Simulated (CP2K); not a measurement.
Crystal: NiO.

```
CELL_PARAMETERS angstrom
2.95756 0.00000 0.00000
1.47878 2.56132 0.00000
1.47878 0.85377 2.41484
ATOMIC_POSITIONS crystal
Ni 0.00000 0.00000 0.00000
O 0.50000 0.50000 0.50000
```

Program: CP2K 2026.2. Alike in all runs: task atomic charges; potentials or basis GTH_POTENTIALS Ni GTH-PBE-q18; POTENTIAL_UZH O GTH-PBE-q6; TZVP-MOLOPT-SR-GTH, TZVP-MOLOPT-PBE-GTH basis; spin collinear, ferromagnetic start; cell as given; k mesh 11 × 11 × 11; smearing fermi-dirac 0.05 eV.

Q: Order these runs on this cell by their pressure, lowest first.
A. level HLE16
B. level LDA
C. level BLYP
D. level PBE

A: A (-24.1 GPa), B (-16.2 GPa), D (7.3 GPa), C (15.9 GPa).

Caveats: the basis of atomic orbitals isn't converged, which shifts pressures, moduli and gaps; a cell with one magnetic atom can't hold antiferromagnetic order, which such compounds often take; the potentials were made for another functional, which shifts forces and pressure (some runs); the potentials were made for a functional far from this one (some runs).

Run times: 4 timed runs behind this (inputs of 2 atoms) took 3.6 to 9.4 min of wall time each, on one thread of Arm Neoverse V2. Launch command: `OMP_NUM_THREADS=1 cp2k.psmp -i nio_charges.inp -o nio_charges.out`. The hosts were shared, so the times are rough.
